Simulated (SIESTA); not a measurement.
Runs of SIESTA 5.4.2 on PbO (Litharge). It takes space group P4/nmm (No. 129, tetragonal). Conventional cell: a = 3.990 Å, b = 3.990 Å, c = 5.010 Å, α = 90.00°, β = 90.00°, γ = 90.00°. Around Pb (site symmetry 4mm) lie 4 O at 2.33 Å. Around O (site symmetry -4m2) lie 4 Pb at 2.33 Å. 

| task | level | potentials or basis | cell | optimiser | force tolerance | energy shift | gap on the mesh (eV) | pressure (GPa) | largest force (eV/Å) |
| --- | --- | --- | --- | --- | --- | --- | --- | --- | --- |
| band structure | vdW-DF-cx | PseudoDojo 0.4 standard (PBE files), DZP (energy shift 0.003 Ry; two zetas on semicore shells) | as given | - | - | 0.003 Ry | 1.38 | (a) | 0.33 |
| relaxation of cell and atoms | PBE | PseudoDojo 0.4 standard (PBE files), TZDP (energy shift 0.002 Ry) | relaxed | CG | 0.02 eV/Å | 0.002 Ry | 1.75 | 0.1 | 0.01 |
| single point | PBE | PseudoDojo 0.4 standard (PBE files), DZP (energy shift 0.002 Ry) | as given | - | - | 0.002 Ry | 1.40 | (c) | 0.45 |
| band structure | PBEsol | PseudoDojo 0.4 standard (PBEsol files), DZP (energy shift 0.003 Ry; two zetas on semicore shells) | as given | - | - | 0.003 Ry | 1.32 | 1.9 | (b) |

Alike in all rows: no spin polarisation; k mesh 7 × 7 × 6; smearing fermi-dirac 0.05 eV; grid cutoff 800 Ry.

Task: Estimate the missing entries.

Result: (a) 2.7; (b) 0.14; (c) 5.6.

Caveats: spin-orbit coupling is left out, which as a rule narrows the gap of such compounds by several tenths of an eV; the basis of atomic orbitals isn't converged, which shifts pressures, moduli and gaps; the mesh misses the band edges, which the band path finds closer together (some runs); semicore shells carry a single zeta, which can move pressures by several GPa and volumes by a few percent (some runs); an odd mesh through Γ misses points on the zone boundary, where band edges often lie (some runs); the potentials were made for another functional, which shifts forces and pressure (some runs).

A k mesh can miss the band edges, and the runs leave out spin-orbit coupling on Pb.

Not every run made on this cell is shown here.

Wall time of the runs with 4 atoms in the input: PBEsol band structure, 1.8 min; PBE single point, 2.1 min; vdW-DF-cx band structure, 3.1 min; PBE cell relaxation, 48 min. They ran on one thread of Arm Neoverse V1 or Intel Xeon 6975P-C (Granite Rapids). Launch command of the longest: `siesta < PbO.fdf > PbO.out 2>&1`. Each time covers all that its run computed. The hosts were shared with other jobs, which can slow a run.
